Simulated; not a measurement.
Se on an O site in MgO, calculated

Computed with a plane-wave PAW code (scalar-relativistic, PAW set soft_2): PBEsol, no spin polarisation, 420 eV cutoff, k-mesh 2×2×2 shifted by half a step.

The relaxed host crystal (Kohn–Sham gap 4.62 eV):

```cif
data_structure
_symmetry_space_group_name_H-M 'P 1'
_symmetry_Int_Tables_number 1
_cell_length_a 2.9798
_cell_length_b 2.9798
_cell_length_c 2.9798
_cell_angle_alpha 60.000
_cell_angle_beta 60.000
_cell_angle_gamma 60.000
_cell_volume 18.71
loop_
_atom_site_label
_atom_site_type_symbol
_atom_site_fract_x
_atom_site_fract_y
_atom_site_fract_z
_atom_site_occupancy
Mg1 Mg 0.00000 0.00000 0.00000 1
O1 O 0.50000 0.50000 0.50000 1
```

Supercell of 32 atoms, rows of the matrix [[1,1,1],[1,1,-3],[-3,1,1]] times the cell vectors; Se on an O site at (0.500, 0.500, 0.500) in fractions of the cell above. Atoms are relaxed at the host's cell.

Distances from the Se atom (Å), by shell of the perfect crystal:

```
shell  perfect crystal  relaxed, charge 0
 6 Mg             2.11               2.30
```

```csv
charge,gap of the cell on the mesh (eV),carriers
0,5.62,none in the bands
```

On this mesh the host's own supercell has a gap of 6.07 eV.

Formation energy of the neutral defect: 7.52 eV, taking atoms from and to the elements' standard states (no corrections for gases), so it belongs to those chemical potentials alone.

Relaxed cell at charge 0:

```
MgO Se_O charge 0
1.0
     4.2140    4.2140    4.2140
    -4.2140   -4.2140    4.2140
     4.2140   -4.2140   -4.2140
Mg Se O
16 1 15
Direct
  0.7728 0.2500 0.0228
  0.0000 0.0000 0.0000
  0.7728 0.5228 0.7500
  0.0000 0.2500 0.7500
  0.2272 0.9772 0.7500
  0.2500 0.7500 0.0000
  0.5000 0.5228 0.0228
  0.7500 0.0000 0.2500
  0.7500 0.7500 0.5000
  0.0000 0.5000 0.5000
  0.2272 0.2500 0.4772
  0.5000 0.9772 0.4772
  0.5000 0.7500 0.7500
  0.0000 0.7500 0.2500
  0.2500 0.5000 0.2500
  0.5000 0.2500 0.2500
  0.5000 0.2500 0.7500
  0.7551 0.9949 0.7500
  0.5000 0.5051 0.4949
  0.7551 0.2500 0.4949
  0.9898 0.9949 0.4949
  0.0000 0.7500 0.7500
  0.2449 0.5051 0.7500
  0.5000 0.9949 0.0051
  0.5000 0.7500 0.2500
  0.7551 0.5051 0.2602
  0.0000 0.2500 0.2500
  0.2449 0.9949 0.2398
  0.2449 0.7398 0.4949
  0.7551 0.7602 0.0051
  0.0102 0.5051 0.0051
  0.2449 0.2500 0.0051
```

Caveats: semilocal functionals make gaps too small, which shifts levels too; small supercell, so energies and levels can be off by tenths of an eV; the atoms kept the symmetry of the start, so a distorted state could lie lower.

Cost: 4 of the runs behind this (inputs of 2 to 32 atoms) took 0.62 to 8.2 s of wall time each, on 8 threads of Arm Neoverse V1. Among them: PBEsol cell relaxation (2 atoms), 1.4 s; PBEsol single point (32 atoms), 1.9 s; PBEsol relaxation (32 atoms), 8.2 s. Launch command: `dft run input.yaml --threads 8 --pin off --max-ram 16384MiB --backend cpu --events-out ev --progress --plain --runs-dir out`. This isn't a like-for-like benchmark. The machines were shared, and the program was a development build.
